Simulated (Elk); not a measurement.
Compton profiles of Ag (P6_3/mmc)

```yaml
crystal:
  lattice:
    - [2.93000, 0.00000, 0.00000]
    - [-1.46500, 2.53745, 0.00000]
    - [0.00000, 0.00000, 4.79000]
  atoms:
    - { symbol: Ag, position: [0.33333, 0.66667, 0.25000] }
    - { symbol: Ag, position: [0.66667, 0.33333, 0.75000] }
```

Level of theory, where no other is named: LDA, all-electron APW+lo in Elk 11.2.3 with local patches, scalar-relativistic. k mesh 10×10×6, Fermi-Dirac smearing of 0.027 eV, RKmax 7.5. Cell and positions are as listed in the database, not relaxed. The structure is one entry of a database and needn't be the stable phase.

The momentum density of the 38 electrons in bands (cores left out) is summed up to 8 bohr⁻¹ and integrated over planes: J(p) = ∬ ρ(p) d²p⊥, in electrons a cell per bohr⁻¹, impulse approximation, no correlation correction.

Problem. What are the directional profiles (Cartesian directions)?

Solution. 

```json
{"p (bohr⁻¹)": "0.00", "J[x]": "11.522", "J[y]": "11.523", "J[z]": "11.573"}
{"p (bohr⁻¹)": "0.25", "J[x]": "11.144", "J[y]": "11.177", "J[z]": "11.086"}
{"p (bohr⁻¹)": "0.50", "J[x]": "10.030", "J[y]": "10.066", "J[z]": "10.036"}
{"p (bohr⁻¹)": "0.75", "J[x]": "8.737", "J[y]": "8.743", "J[z]": "8.745"}
{"p (bohr⁻¹)": "1.00", "J[x]": "7.797", "J[y]": "7.709", "J[z]": "7.716"}
{"p (bohr⁻¹)": "1.25", "J[x]": "6.616", "J[y]": "6.499", "J[z]": "6.513"}
{"p (bohr⁻¹)": "1.50", "J[x]": "5.271", "J[y]": "5.314", "J[z]": "5.276"}
{"p (bohr⁻¹)": "1.75", "J[x]": "3.984", "J[y]": "4.130", "J[z]": "4.163"}
{"p (bohr⁻¹)": "2.00", "J[x]": "3.087", "J[y]": "3.085", "J[z]": "3.081"}
{"p (bohr⁻¹)": "2.25", "J[x]": "2.384", "J[y]": "2.350", "J[z]": "2.330"}
{"p (bohr⁻¹)": "2.50", "J[x]": "1.752", "J[y]": "1.714", "J[z]": "1.727"}
{"p (bohr⁻¹)": "2.75", "J[x]": "1.257", "J[y]": "1.239", "J[z]": "1.227"}
{"p (bohr⁻¹)": "3.00", "J[x]": "0.866", "J[y]": "0.904", "J[z]": "0.898"}
{"p (bohr⁻¹)": "3.25", "J[x]": "0.642", "J[y]": "0.646", "J[z]": "0.654"}
{"p (bohr⁻¹)": "3.50", "J[x]": "0.482", "J[y]": "0.483", "J[z]": "0.478"}
{"p (bohr⁻¹)": "3.75", "J[x]": "0.367", "J[y]": "0.364", "J[z]": "0.364"}
{"p (bohr⁻¹)": "4.00", "J[x]": "0.283", "J[y]": "0.279", "J[z]": "0.280"}
```

Problem. How many electrons have |p| along the first direction under 4 bohr⁻¹?

Solution. Twice the area under J[x] is 35.16 (the cutoff trims the planes, and the coarse grid in p adds an error of a per cent or so) of 38; the rest lies at higher momentum, in the tails that orthogonality to the cores and any tightly bound shells give, or beyond the cutoff.

Limits of these numbers: this read-out of Elk was held against a second program or published values on a few crystals only; momentum cutoff trims the tails of tight shells; anisotropy of a metal carries mesh noise.

Run time: the Elk run behind this (2 atoms in its input, one SCF iteration) took 84 s on one thread of Arm Neoverse V1. The command was `OMP_NUM_THREADS=1 elk`. The host was shared, so the time is rough.
